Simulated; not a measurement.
# K2PtBr4 (P4/mmm), random displacements

All numbers below come from DFT LDA, scalar-relativistic, plane waves, PAW. Settings: plane waves to 420 eV, k-mesh 4×4×6 (Γ-centred), Gaussian smearing 0.05 eV. Spin–orbit coupling is left out, which matters for the heavy elements here. No spin polarisation. Energies are free energies at this smearing, counted from the undisturbed cell; pressure is positive in compression.

The starting cell (as given, not relaxed at this level, and it needn't be the usual structure):

```
K Pt Br
1.0
     7.40551    0.00000    0.00000
     0.00000    7.40551    0.00000
     0.00000    0.00000    4.36523
K Pt Br
2 1 4
Cartesian
  0.0000 3.7028 2.1826
  3.7028 0.0000 2.1826
  0.0000 0.0000 0.0000
  5.6706 5.6706 0.0000
  1.7349 1.7349 0.0000
  5.6706 1.7349 0.0000
  1.7349 5.6706 0.0000
```

After a displacement of all atoms with no net shift and a strain of the cell, the run gives ΔE = 77.7 meV/atom; stress (xx, yy, zz, yz, xz, xy; compression positive) (1.10, 1.50, -1.28, -0.13, -0.22, 4.34) GPa; gap on the mesh 1.22 eV.

| atom | Fx (eV/Å) | Fy | Fz |
| --- | --- | --- | --- |
| K1 | -0.192 | -0.006 | 0.037 |
| K2 | 0.082 | -0.032 | -0.195 |
| Pt3 | -4.075 | -2.943 | -0.075 |
| Br4 | 0.096 | -0.175 | 0.080 |
| Br5 | 3.248 | 3.227 | 0.101 |
| Br6 | 0.810 | -0.386 | 0.075 |
| Br7 | 0.030 | 0.316 | -0.024 |

Which displacements (Å, in the unstrained cell) and strain were applied?

```
atom ux uy uz
  K1   0.10   0.01  -0.03
  K2   0.02   0.00   0.17
 Pt3   0.08   0.04  -0.02
 Br4   0.01   0.08  -0.01
 Br5  -0.12  -0.12  -0.08
 Br6  -0.07   0.03  -0.05
 Br7  -0.01  -0.04   0.03
```
Strain (Voigt, engineering shear): (-0.0066, -0.0081, 0.0045, 0.0253, 0.0420, -0.0012).

Of two timed runs behind this (LDA single point; inputs of 7 atoms), the shorter took 11 s of wall time and the longer 34 s, on 2 threads (processor not recorded). Launch command: `dft run input.yaml --threads 2 --pin off --max-ram 2560MiB --backend cpu --events-out ev --progress --plain --runs-dir out`. The program was a development build.
